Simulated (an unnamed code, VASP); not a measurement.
## NiO2 in VASP and in the unnamed code

The input INCAR:

```
SYSTEM = NiO2
ALGO = Normal
EDIFF = 1E-7
ENCUT = 520
GGA = PS
ISIF = 2
ISMEAR = -1
ISPIN = 2
LASPH = .TRUE.
LCHARG = .FALSE.
LMAXMIX = 4
LORBIT = 11
LREAL = .FALSE.
LWAVE = .FALSE.
MAGMOM = 1 0 0
NBANDS = 22
NELM = 120
PREC = Accurate
SIGMA = 0.05
```

File KPOINTS:

```
k-points
0
G
  11 11 6
  0 0 0
```

POSCAR

```
NiO2
1.0
    2.4855101772     -1.4346462218      0.0000000000
    2.4855101772      1.4346462218      0.0000000000
   -1.6388464064      0.0000000000      4.6140597550
Ni O
1 2
Direct
    0.0000000000      0.0000000000      0.0000000000
    0.2620000000      0.2620000000      0.7690000000
    0.7380000000      0.7380000000      0.2310000000
```

input.yaml

```yaml
crystal:
  lattice:
    - [2.4855101772, -1.4346462218, 0.0]
    - [2.4855101772, 1.4346462218, 0.0]
    - [-1.6388464064, 0.0, 4.614059755]
  atoms:
    - { symbol: Ni, position: [0.0, 0.0, 0.0], spin: 1.0 }
    - { symbol: O, position: [0.262, 0.262, 0.769] }
    - { symbol: O, position: [0.738, 0.738, 0.231] }
hamiltonian:
  xc: pbesol
  pseudopotentials: { kind: paw }
magnetization:
  spin_polarized: true
kpoints:
  mp_grid: { grid: [11, 11, 6] }
scf:
  occupations: { method: fermi_dirac, width: 0.05 }
output:
  forces: true
  stress: true
  eigenvalues: true
```

Change from the starting cell: volume scaled by 1.06.

Alike in both runs: task single point; functional PBEsol; k mesh 11 × 11 × 6; occupations fermi-dirac, width 0.05 eV; collinear spin, ferromagnetic start.

|  | VASP | unnamed code |
| --- | --- | --- |
| version | VASP 6.6.1 | unnamed code |
| potentials or method | VASP PAW PBE potentials, release 64 (Ni, O) | unnamed-code PAW |
| plane-wave cutoff (eV) | 520 | 420 |
| valence electrons in the cell | 22 | 30 |

The unnamed code gave:

* gap on the k mesh at the Fermi level (eV): 0.63
* least direct gap on the mesh (eV): 0.76
* pressure (GPa): -24.3
* largest component of the traceless stress (GPa): 1.67
* rms of the force components (eV/Å): 1.215
* net moment per atom (μB): 0.00

Q: Which values does VASP return?

A: gap on the k mesh at the Fermi level (eV): 0.60; least direct gap on the mesh (eV): 0.74; pressure (GPa): -24.0; largest component of the traceless stress (GPa): 1.67; rms of the force components (eV/Å): 1.184; net moment per atom (μB): 0.00.

Atom by atom the forces differ by 0.031 eV/Å (rms over components). The two sets of potentials don't hold the same shells in valence.

Caveats: the PAW data sets were made with another functional, which shifts forces and pressure a little (VASP); an odd mesh through Γ misses points on the zone boundary, where band edges often lie (VASP); odd divisions of the mesh miss points on the zone boundary, where band edges often lie, so the gap on the mesh can be too wide (unnamed code); the pressure holds a Pulay correction of +0.8 GPa for the finite cutoff (unnamed code); the PAW data sets come from PBE, with cores solved anew for the run's functional, which leaves a small shift of forces and pressure (unnamed code); forces of over 1 eV/Å show positions far from the minimum, so gaps and moduli don't describe the material at rest (unnamed code); the starting moments weren't kept (unnamed code).

Run times:

- unnamed code: 17 s of wall time on 1 thread of an Intel Xeon at 2.3 GHz, started by `dft run input.yaml --threads 1 --pin off --max-ram 3584MiB --backend cpu --events-out ev --progress --plain --runs-dir out`.

Each time is that of a single run on a shared host, so it is rough. A run may also have computed things that aren't shown. The unnamed code was a development build. These times show the scale of the cost.
